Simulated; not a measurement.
# Hf3N2: a stacking-fault curve

The task, for Hf3N2: slide the crystal rigidly across a (0 0 1) plane.

Computed with an electronic-structure code (DFT PBEsol, scalar-relativistic, plane waves, PAW, unless a step's input says otherwise).

2 further runs of the same task are left out: 2 set aside as unsound or not needed. Runs told in other sessions of the task aren't counted.

## (1) Starting point

It takes space group R-3m (No. 166, trigonal). Conventional cell: a = 3.193 Å, b = 3.193 Å, c = 23.125 Å, α = 90.00°, β = 90.00°, γ = 120.00°. Hf (site symmetry 3m) is surrounded by 3 N at 2.26 Å. Hf (site symmetry -3m) has 6 N at 2.25 Å in its first shell of neighbours. Around N (site symmetry 3m) lie 6 Hf at 2.25 to 2.26 Å.

Coordinates:

```
CELL_PARAMETERS angstrom
-3.19335 0.00000 0.00000
-1.59667 -2.76552 0.00000
0.00000 0.00000 23.12457
ATOMIC_POSITIONS crystal
Hf 0.66667 0.66667 0.11231
Hf 0.00000 0.00000 0.77898
Hf 0.33333 0.33333 0.44564
Hf 0.66667 0.66667 0.55436
Hf 0.00000 0.00000 0.22102
Hf 0.33333 0.33333 0.88769
Hf 0.66667 0.66667 0.33333
Hf 0.00000 0.00000 0.00000
Hf 0.33333 0.33333 0.66667
N 0.66667 0.66667 0.94446
N 0.00000 0.00000 0.61113
N 0.33333 0.33333 0.27780
N 0.66667 0.66667 0.72220
N 0.00000 0.00000 0.38887
N 0.33333 0.33333 0.05554
```

It goes back to an entry of the Materials Project, which need not be the stable form.

It is built from the cell relaxed beforehand with the same method (13.61 Å³/atom).

## (2) The reference: the undisturbed cell on the scan's mesh

The input, input.yaml:

```yaml
crystal:
  lattice:
    - [-3.1933492947, 0.0, 0.0]
    - [-1.5966746473, -2.7655216124, 0.0]
    - [0.0, 0.0, 23.1245655991]
  atoms:
    - { symbol: Hf, position: [0.6666666667, 0.6666666667, 0.1123084696] }
    - { symbol: Hf, position: [1.0, 0.0, 0.7789751362] }
    - { symbol: Hf, position: [0.3333333333, 0.3333333333, 0.4456418029] }
    - { symbol: Hf, position: [0.6666666667, 0.6666666667, 0.5543581971] }
    - { symbol: Hf, position: [1.0, 0.0, 0.2210248638] }
    - { symbol: Hf, position: [0.3333333333, 0.3333333333, 0.8876915304] }
    - { symbol: Hf, position: [0.6666666667, 0.6666666667, 0.3333333333] }
    - { symbol: Hf, position: [1.0, 0.0, 0.0] }
    - { symbol: Hf, position: [0.3333333333, 0.3333333333, 0.6666666667] }
    - { symbol: "N", position: [0.6666666667, 0.6666666667, 0.9444638608] }
    - { symbol: "N", position: [1.0, 0.0, 0.6111305274] }
    - { symbol: "N", position: [0.3333333333, 0.3333333333, 0.2777971941] }
    - { symbol: "N", position: [0.6666666667, 0.6666666667, 0.7222028059] }
    - { symbol: "N", position: [1.0, 0.0, 0.3888694726] }
    - { symbol: "N", position: [0.3333333333, 0.3333333333, 0.0555361392] }
basis:
  ecutwfc: 420
kpoints:
  mp_grid: { grid: [17, 17, 2] }
hamiltonian:
  xc: pbesol
scf:
  occupations: { method: gaussian, width: 0.15 }
output:
  forces: true
  stress: true
  eigenvalues: true
```

Command:

```console
> dft run input.yaml --threads 2 --pin off --max-ram 5120MiB --backend cpu --events-out ev --progress --plain --runs-dir out
```

Standard output, shortened:

```text
Warning: RAYON_NUM_THREADS=2 ignored (pool sized by the plan → 2); use --threads N
[...]
Pseudopotentials: kind: paw
Pseudopotential: Hf, paw, valence charge 26, recommended cutoff 420 eV (normal), Hf.paw
Pseudopotential: N, paw, valence charge 5, recommended cutoff 420 eV (normal), N.paw
Functional definition: PBEsol
[...]
Crystal: 15 atoms, lattice volume = 204.219 Å³
Basis set: ecut = 420 eV, 4013 PW (Γ), exchange–correlation on 48×48×320 points (8 copies of the dense FFT grid, shifted against one another)
Bands: 159, of which v1, the nominal top of the filled ones, is band 132 counted from 1 (131 counted from 0)
Symmetry: 36 space group operations
Space group: R-3m (ITA 166), of the structure as read, at distance tolerance 5.9e-5 Å
k-points: 66 of 578
[...]
SCF iter   1: F=—  HF=-142676.800805 eV  |F-HF|=—  |Δ(HF+E_count)|=         —  Δρ=1.08e-2  dr2=1.05e0  ethr=1.77e-3  ⟨swp⟩=4.7  Hψ=30860  notcnv=0  defer=91
[...]
SCF iter  10: F=-142676.672738 eV  HF=-142676.672738 eV  |F-HF|=2.35e-8  |Δ(HF+E_count)|=   4.73e-7  Δρ=7.04e-6  dr2=6.31e-8  ethr=3.79e-11  ⟨swp⟩=9.6  Hψ=59764  notcnv=0
[...]
SCF converged after 10 iterations
Free energy (F): -142676.672738 eV
[...]
E sigma→0 (E₀):  -142676.645374 eV
Entropy (-TS):   -0.054728 eV (-3.649 meV/atom)
Fermi energy:    22.029668 eV
[...]
--- Forces (eV/Å), atoms counted from 1 ---
  atom   1  Hf     0.00000000    -0.00000000    -0.00740760
  atom   2  Hf     0.00000000    -0.00000000    -0.00740760
  atom   3  Hf     0.00000000     0.00000000    -0.00740760
  atom   4  Hf     0.00000000     0.00000000     0.00740760
  atom   5  Hf    -0.00000000    -0.00000000     0.00740760
  atom   6  Hf    -0.00000000     0.00000000     0.00740760
  atom   7  Hf     0.00000000     0.00000000     0.00000000
  atom   8  Hf    -0.00000000    -0.00000000     0.00000000
[...]
--- Stress (GPa, compression-positive) ---
       -0.007030       0.000000       0.000000
        0.000000      -0.007030      -0.000000
        0.000000      -0.000000      -0.087278
  P = ⅓ Tr σ = -0.0338 GPa (-0.338 kbar)
--- Band table (eV; the first three rows and the last of 66) ---
[...]
```

Wall time 23 s (2 threads of AMD EPYC 9R45 (Zen 5), shared host); peak memory 1.8 GiB.

The cell is repeated 3 times, 15 atoms in all. Reference values: F = -142676.6727 eV; pressure -0.03 GPa; largest force 0.007 eV/Å; gap on the mesh none (metal).

## (3) Setting up a stacking-fault curve

The cut lies on the cell's a–b face, a (0 0 1) plane of area 8.83 Å², between layers 1.28 Å apart (N below, Hf above); the cell is 23.1 Å thick. The cut runs through bonds; the cell's widest gap between layers lies elsewhere, and sliding there would cost far less. Vector c is tilted by f times 1·a + 1·b (length 5.531 Å) with the atoms' Cartesian places fixed: one unrelaxed fault per cell.

## (4) At f = 0.167

The input, input.yaml:

```yaml
crystal:
  lattice:
    - [-3.1933492947, 0.0, 0.0]
    - [-1.5966746473, -2.7655216124, 0.0]
    - [-0.7984969911, -0.4610124528, 23.1245655991]
  atoms:
    - { symbol: Hf, position: [0.5321800298, 0.5321800298, 0.8067584696] }
    - { symbol: Hf, position: [0.9210800298, -0.0789199702, 0.4734251362] }
    - { symbol: Hf, position: [0.3099800298, 0.3099800298, 0.1400918029] }
    - { symbol: Hf, position: [0.6251903402, 0.6251903402, 0.2488081971] }
    - { symbol: Hf, position: [0.8473903402, -0.1526096598, 0.9154748638] }
    - { symbol: Hf, position: [0.2362903402, 0.2362903402, 0.5821415304] }
    - { symbol: Hf, position: [0.662035185, 0.662035185, 0.0277833333] }
    - { symbol: Hf, position: [0.884235185, -0.115764815, 0.69445] }
    - { symbol: Hf, position: [0.273135185, 0.273135185, 0.3611166667] }
    - { symbol: "N", position: [0.5601597261, 0.5601597261, 0.6389138608] }
    - { symbol: "N", position: [0.9490597261, -0.0509402739, 0.3055805274] }
    - { symbol: "N", position: [0.1712597261, 0.1712597261, 0.9722471941] }
    - { symbol: "N", position: [0.5972106439, 0.5972106439, 0.4166528059] }
    - { symbol: "N", position: [0.9861106439, -0.0138893561, 0.0833194726] }
    - { symbol: "N", position: [0.2083106439, 0.2083106439, 0.7499861392] }
basis:
  ecutwfc: 420
kpoints:
  mp_grid: { grid: [17, 17, 2] }
hamiltonian:
  xc: pbesol
scf:
  occupations: { method: gaussian, width: 0.15 }
output:
  forces: true
  stress: true
  eigenvalues: true
```

Command:

```console
> dft run input.yaml --threads 2 --pin off --max-ram 5120MiB --backend cpu --events-out ev --progress --plain --runs-dir out
```

Standard output, shortened:

```text
Warning: RAYON_NUM_THREADS=2 ignored (pool sized by the plan → 2); use --threads N
[...]
[... 4 set-up lines as earlier in the session ...]
[...]
Crystal: 15 atoms, lattice volume = 204.219 Å³
Basis set: ecut = 420 eV, 4041 PW (Γ), exchange–correlation on 48×48×320 points (8 copies of the dense FFT grid, shifted against one another)
Bands: 159, of which v1, the nominal top of the filled ones, is band 132 counted from 1 (131 counted from 0)
Symmetry: 2 space group operations
Space group: Cm (ITA 8), of the structure as read, at distance tolerance 5.9e-5 Å
k-points: 162 of 578 (time reversal used)
[...]
SCF converged after 12 iterations
Free energy (F): -142675.075179 eV
[...]
E sigma→0 (E₀):  -142675.044576 eV
Entropy (-TS):   -0.061206 eV (-4.080 meV/atom)
Fermi energy:    21.981338 eV
[...]
--- Forces (eV/Å), atoms counted from 1 ---
  atom   1  Hf    -0.00614672    -0.00354881     0.02514299
  atom   2  Hf     0.00883624     0.00510161    -0.03250914
  atom   3  Hf    -0.02585197    -0.01492564    -0.16104785
  atom   4  Hf     0.04745279     0.02739688     0.07949360
  atom   5  Hf    -0.47563587    -0.27460850    -1.85642123
  atom   6  Hf     0.00085264     0.00049227     0.07461544
  atom   7  Hf     0.56412709     0.32569893     3.99294165
  atom   8  Hf     0.00959076     0.00553723    -0.04463190
[...]
--- Stress (GPa, compression-positive) ---
        1.212532      -0.341543       2.612209
       -0.341543       1.606912       1.508160
        2.612209       1.508160       5.940641
  P = ⅓ Tr σ = 2.9200 GPa (29.200 kbar)
--- Band table (eV; the first three rows and the last of 162) ---
[...]
```

It took 1.7 min on 2 threads of AMD EPYC 9R45 (Zen 5), shared host; peak memory 3.5 GiB.

## (5) f = 0.333

The input, input.yaml:

```yaml
crystal:
  lattice:
    - [-3.1933492947, 0.0, 0.0]
    - [-1.5966746473, -2.7655216124, 0.0]
    - [-1.5965149799, -0.9217483534, 23.1245655991]
  atoms:
    - { symbol: Hf, position: [0.3977740688, 0.3977740688, 0.8067584696] }
    - { symbol: Hf, position: [0.8422074021, -0.1577925979, 0.4734251362] }
    - { symbol: Hf, position: [0.2866407354, 0.2866407354, 0.1400918029] }
    - { symbol: Hf, position: [0.5837388946, 0.5837388946, 0.2488081971] }
    - { symbol: Hf, position: [0.6948722279, -0.3051277721, 0.9154748638] }
    - { symbol: Hf, position: [0.1393055612, 0.1393055612, 0.5821415304] }
    - { symbol: Hf, position: [0.6574064817, 0.6574064817, 0.0277833333] }
    - { symbol: Hf, position: [0.768539815, -0.231460185, 0.69445] }
    - { symbol: Hf, position: [0.2129731483, 0.2129731483, 0.3611166667] }
    - { symbol: "N", position: [0.4537166769, 0.4537166769, 0.6389138608] }
    - { symbol: "N", position: [0.8981500102, -0.1018499898, 0.3055805274] }
    - { symbol: "N", position: [0.0092833435, 0.0092833435, 0.9722471941] }
    - { symbol: "N", position: [0.5277962865, 0.5277962865, 0.4166528059] }
    - { symbol: "N", position: [0.9722296198, -0.0277703802, 0.0833194726] }
    - { symbol: "N", position: [0.0833629531, 0.0833629531, 0.7499861392] }
basis:
  ecutwfc: 420
kpoints:
  mp_grid: { grid: [17, 17, 2] }
hamiltonian:
  xc: pbesol
scf:
  occupations: { method: gaussian, width: 0.15 }
output:
  forces: true
  stress: true
  eigenvalues: true
  write_density: true
  write_potential: true
  elf: true
  volumetric_format: npy
```

Command:

```console
> dft run input.yaml --threads 2 --pin off --max-ram 5120MiB --backend cpu --events-out ev --progress --plain --runs-dir out
```

Standard output, shortened:

```text
Warning: RAYON_NUM_THREADS=2 ignored (pool sized by the plan → 2); use --threads N
[...]
[... 4 set-up lines as earlier in the session ...]
[...]
Crystal: 15 atoms, lattice volume = 204.219 Å³
Basis set: ecut = 420 eV, 4037 PW (Γ), exchange–correlation on 48×48×320 points (8 copies of the dense FFT grid, shifted against one another)
Bands: 159, of which v1, the nominal top of the filled ones, is band 132 counted from 1 (131 counted from 0)
[... 2 set-up lines as earlier in the session ...]
k-points: 162 of 578 (time reversal used)
[...]
SCF converged after 13 iterations
Free energy (F): -142675.012635 eV
[...]
E sigma→0 (E₀):  -142674.976752 eV
Entropy (-TS):   -0.071766 eV (-4.784 meV/atom)
Fermi energy:    21.942872 eV
[...]
--- Forces (eV/Å), atoms counted from 1 ---
  atom   1  Hf    -0.00009002    -0.00005197     0.05260416
  atom   2  Hf     0.00099538     0.00057468     0.00938915
  atom   3  Hf     0.00009857     0.00005691    -0.82523812
  atom   4  Hf    -0.00063983    -0.00036941     0.36250640
  atom   5  Hf    -0.00046001    -0.00026558    -3.64997146
  atom   6  Hf     0.00151163     0.00087274    -0.00734217
  atom   7  Hf     0.00049099     0.00028347     3.77231889
  atom   8  Hf    -0.00076877    -0.00044385     0.03172345
[...]
--- Stress (GPa, compression-positive) ---
       -1.158454      -0.003195       0.003105
       -0.003195      -1.154765       0.001793
        0.003105       0.001793       8.365899
  P = ⅓ Tr σ = 2.0176 GPa (20.176 kbar)
--- Band table (eV; the first three rows and the last of 162) ---
[...]
```

Run time: 2.9 min. Hardware: 2 threads of AMD EPYC 9R45 (Zen 5), shared host; peak memory 3.5 GiB.

Density in a lattice plane of the grid's cell (edges 3.19 and 23.20 Å, at 0.009 of the third edge), which holds N.

Ten even steps from ' ' (0.15 e/Å³) to '@' (9.60 e/Å³):
```
::..        
            
            
            
::--..      
      ..==..
            
::@@==      
  ....      
        ....
        ::--
            
  ::**..    
..      ..--
            
            
    ....    
::        ..
            
..          
```
Columns run along the first of these edges and rows up along the second, over one cell in 6 and 20 even steps from the bottom left corner. Atoms in the plane (fractional): N at (0.01, 0.97), N at (0.97, 0.08).

ELF in the same plane.

Ten even steps from '0' (0.07) to '9' (0.81):
```
992018
210320
774235
331110
839217
140684
111111
598020
153175
176155
112067
011012
169415
951496
111112
753467
105601
881059
850017
981018
```
Columns run along the first of these edges and rows up along the second, over one cell in 6 and 20 even steps from the bottom left corner. Atoms in the plane (fractional): N at (0.01, 0.97), N at (0.97, 0.08).

Both are smooth fields of the valence electrons: close to the nuclei they are not physical.

Maxima of ELF outside the ion cores: 0.87 between the atoms, 1.9 Å from Hf; 0.83 in the shell around N, 0.7 Å from N.

## (6) Point f = 0.500

The input, input.yaml:

```yaml
crystal:
  lattice:
    - [-3.1933492947, 0.0, 0.0]
    - [-1.5966746473, -2.7655216124, 0.0]
    - [-2.395011971, -1.3827608062, 23.1245655991]
  atoms:
    - { symbol: Hf, position: [0.2632874319, 0.2632874319, 0.8067584696] }
    - { symbol: Hf, position: [0.7632874319, -0.2367125681, 0.4734251362] }
    - { symbol: Hf, position: [0.2632874319, 0.2632874319, 0.1400918029] }
    - { symbol: Hf, position: [0.5422625681, 0.5422625681, 0.2488081971] }
    - { symbol: Hf, position: [0.5422625681, -0.4577374319, 0.9154748638] }
    - { symbol: Hf, position: [0.0422625681, 0.0422625681, 0.5821415304] }
    - { symbol: Hf, position: [0.652775, 0.652775, 0.0277833333] }
    - { symbol: Hf, position: [0.652775, -0.347225, 0.69445] }
    - { symbol: Hf, position: [0.152775, 0.152775, 0.3611166667] }
    - { symbol: "N", position: [0.3472097363, 0.3472097363, 0.6389138608] }
    - { symbol: "N", position: [0.8472097363, -0.1527902637, 0.3055805274] }
    - { symbol: "N", position: [-0.1527902637, -0.1527902637, 0.9722471941] }
    - { symbol: "N", position: [0.4583402637, 0.4583402637, 0.4166528059] }
    - { symbol: "N", position: [0.9583402637, -0.0416597363, 0.0833194726] }
    - { symbol: "N", position: [-0.0416597363, -0.0416597363, 0.7499861392] }
basis:
  ecutwfc: 420
kpoints:
  mp_grid: { grid: [17, 17, 2] }
hamiltonian:
  xc: pbesol
scf:
  occupations: { method: gaussian, width: 0.15 }
output:
  forces: true
  stress: true
  eigenvalues: true
```

Command:

```console
> dft run input.yaml --threads 2 --pin off --max-ram 5120MiB --backend cpu --events-out ev --progress --plain --runs-dir out
```

Standard output, shortened:

```text
Warning: RAYON_NUM_THREADS=2 ignored (pool sized by the plan → 2); use --threads N
[...]
[... 4 set-up lines as earlier in the session ...]
[...]
Crystal: 15 atoms, lattice volume = 204.219 Å³
Basis set: ecut = 420 eV, 4033 PW (Γ), exchange–correlation on 48×48×320 points (8 copies of the dense FFT grid, shifted against one another)
Bands: 159, of which v1, the nominal top of the filled ones, is band 132 counted from 1 (131 counted from 0)
[... 2 set-up lines as earlier in the session ...]
k-points: 162 of 578 (time reversal used)
[...]
SCF converged after 14 iterations
Free energy (F): -142671.143956 eV
[...]
E sigma→0 (E₀):  -142671.114587 eV
Entropy (-TS):   -0.058740 eV (-3.916 meV/atom)
Fermi energy:    21.949943 eV
[...]
--- Forces (eV/Å), atoms counted from 1 ---
  atom   1  Hf    -0.04343515    -0.02507730     0.10635545
  atom   2  Hf     0.01724445     0.00995609    -0.01628619
  atom   3  Hf    -0.14664106    -0.08466325    -0.28233649
  atom   4  Hf     0.01528896     0.00882709     0.06924303
  atom   5  Hf     0.91322327     0.52724970    -2.25017396
  atom   6  Hf    -0.03037956    -0.01753965     0.06303654
  atom   7  Hf     9.47604958     5.47099977    19.11090129
  atom   8  Hf     0.01154963     0.00666818    -0.04927396
[...]
--- Stress (GPa, compression-positive) ---
        7.536304       3.203507       9.779157
        3.203507       3.837213       5.645999
        9.779157       5.645999      21.862434
  P = ⅓ Tr σ = 11.0787 GPa (110.787 kbar)
--- Band table (eV; the first three rows and the last of 162) ---
[...]
```

Wall time 2 min (2 threads of AMD EPYC 9R45 (Zen 5), shared host); peak memory 3.5 GiB.

## (7) At f = 0.667

The input, input.yaml:

```yaml
crystal:
  lattice:
    - [-3.1933492947, 0.0, 0.0]
    - [-1.5966746473, -2.7655216124, 0.0]
    - [-3.1935089622, -1.843773259, 23.1245655991]
  atoms:
    - { symbol: Hf, position: [0.128800795, 0.128800795, 0.8067584696] }
    - { symbol: Hf, position: [0.6843674617, -0.3156325383, 0.4734251362] }
    - { symbol: Hf, position: [0.2399341283, 0.2399341283, 0.1400918029] }
    - { symbol: Hf, position: [0.5007862417, 0.5007862417, 0.2488081971] }
    - { symbol: Hf, position: [0.3896529083, -0.6103470917, 0.9154748638] }
    - { symbol: Hf, position: [-0.054780425, -0.054780425, 0.5821415304] }
    - { symbol: Hf, position: [0.6481435183, 0.6481435183, 0.0277833333] }
    - { symbol: Hf, position: [0.537010185, -0.462989815, 0.69445] }
    - { symbol: Hf, position: [0.0925768517, 0.0925768517, 0.3611166667] }
    - { symbol: "N", position: [0.2407027957, 0.2407027957, 0.6389138608] }
    - { symbol: "N", position: [0.7962694624, -0.2037305376, 0.3055805274] }
    - { symbol: "N", position: [-0.314863871, -0.314863871, 0.9722471941] }
    - { symbol: "N", position: [0.388884241, 0.388884241, 0.4166528059] }
    - { symbol: "N", position: [0.9444509076, -0.0555490924, 0.0833194726] }
    - { symbol: "N", position: [-0.1666824257, -0.1666824257, 0.7499861392] }
basis:
  ecutwfc: 420
kpoints:
  mp_grid: { grid: [17, 17, 2] }
hamiltonian:
  xc: pbesol
scf:
  occupations: { method: gaussian, width: 0.15 }
output:
  forces: true
  stress: true
  eigenvalues: true
```

Command:

```console
> dft run input.yaml --threads 2 --pin off --max-ram 5120MiB --backend cpu --events-out ev --progress --plain --runs-dir out
```

Standard output, shortened:

```text
[...]
SCF converged after 19 iterations
Free energy (F): -142659.370260 eV
[...]
E sigma→0 (E₀):  -142659.338963 eV
Entropy (-TS):   -0.062594 eV (-4.173 meV/atom)
Fermi energy:    21.911853 eV
[...]
--- Forces (eV/Å), atoms counted from 1 ---
  atom   1  Hf    -0.00100260    -0.00057885    -0.13050391
  atom   2  Hf    -0.00125722    -0.00072586     0.00716855
  atom   3  Hf    -0.00208019    -0.00120100    -0.44553709
  atom   4  Hf     0.00137644     0.00079469    -0.02318075
  atom   5  Hf     0.00133031     0.00076805    -0.78303380
  atom   6  Hf     0.00137963     0.00079653     0.08996253
  atom   7  Hf    -0.00894512    -0.00516447    75.31870585
  atom   8  Hf    -0.00031116    -0.00017965     0.03851070
[...]
--- Stress (GPa, compression-positive) ---
        3.457127      -0.000020      -0.010829
       -0.000020       3.457150      -0.006252
       -0.010829      -0.006252      77.056622
  P = ⅓ Tr σ = 27.9903 GPa (279.903 kbar)
--- Band table (eV; the first three rows and the last of 162) ---
[...]
```

Wall time 3.2 min (2 threads of AMD EPYC 9R45 (Zen 5), shared host); peak memory 3.5 GiB.

## (8) All points together

All points in order; energies are free energies above the reference cell:

```
    f  γ (mJ/m²)  shear traction (GPa)
0.000          0                   0.0
0.167       2898                  27.2
0.333       3012                   0.0
0.500      10030                 209.3
0.667      31390                  -0.2
```

## (9) Summary of results

| quantity | value |
| --- | --- |
| highest fault energy sampled | 31390 mJ/m² at f = 0.667 |
| largest shear traction sampled | 209.3 GPa |

**Reading.** Of the points run, the one at f = 0.667 is highest, 31390 mJ/m². The values are for rigid blocks: relaxation normal to the plane would bring them down. Spin-orbit coupling is left out for Hf. Where forces pass 15 eV/Å atoms stand far too close, the PAW spheres overlap strongly and those numbers are rough.
